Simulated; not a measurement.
Method: DFT PBE, scalar-relativistic, plane waves, PAW. Settings: cutoff 420 eV, Γ-centred meshes spaced at most about 0.3 Å⁻¹, and about 0.25 Å⁻¹ or finer for metals (2π included), Gaussian smearing. Spin is collinear.

All energies are static (0 K, no zero-point motion).

Compare these two cells of EuAg, each relaxed at this level.

A. (parallel moments up to 6.8 μB)

```cif
data_structure
_symmetry_space_group_name_H-M 'Fm-3m'
_symmetry_Int_Tables_number 225
_cell_length_a 6.3660
_cell_length_b 6.3660
_cell_length_c 6.3660
_cell_angle_alpha 90.000
_cell_angle_beta 90.000
_cell_angle_gamma 90.000
_cell_volume 257.98
loop_
_atom_site_label
_atom_site_type_symbol
_atom_site_symmetry_multiplicity
_atom_site_Wyckoff_symbol
_atom_site_fract_x
_atom_site_fract_y
_atom_site_fract_z
_atom_site_occupancy
Eu1 Eu 4 a 0.00000 0.00000 0.00000 1
Ag1 Ag 4 b 0.50000 0.00000 0.00000 1
```

B. (parallel moments up to 6.9 μB)

```cif
data_structure
_symmetry_space_group_name_H-M 'Pnma'
_symmetry_Int_Tables_number 62
_cell_length_a 7.9697
_cell_length_b 4.7551
_cell_length_c 6.1867
_cell_angle_alpha 90.000
_cell_angle_beta 90.000
_cell_angle_gamma 90.000
_cell_volume 234.46
loop_
_atom_site_label
_atom_site_type_symbol
_atom_site_symmetry_multiplicity
_atom_site_Wyckoff_symbol
_atom_site_fract_x
_atom_site_fract_y
_atom_site_fract_z
_atom_site_occupancy
Eu1 Eu 4 c 0.32044 0.75000 0.86662 1
Ag1 Ag 4 c 0.53665 0.25000 0.62984 1
```

Task: Which is lower in energy, and by how much?

Result: B is lower, by 175 meV/atom. A has the rock salt type, space group Fm-3m (No. 225), 32.2 Å³/atom and no gap on its mesh; B has the FeB type, space group Pnma (No. 62), 29.3 Å³/atom and no gap. Counting all near atoms (those within 1.25 times the shortest distance at each site; a plus sign parts nearer from farther groups), A has Eu 6, Ag 6 and B has Eu 7+6, Ag 2+7. The denser one is the lower, and pressure would at first widen the difference. In A, Eu is surrounded by 6 Ag at 3.18 Å; Ag is surrounded by 6 Eu at 3.18 Å. In B, Eu has 7 Ag at 3.28–3.32 Å and 8 Eu at 4.06–4.24 Å; Ag is surrounded by 2 Ag at 2.93 Å and 7 Eu at 3.28–3.32 Å. Origin: A, invented; B, reached from a Materials Project cell.

The 4f shell of Eu is treated without a Hubbard U, which places its levels poorly. The magnetic state reached may not be the lowest. Cells relaxed within their symmetry can be saddle points. Some structure types and database cells were kept out of the candidates from the start, so a known form may be missing.
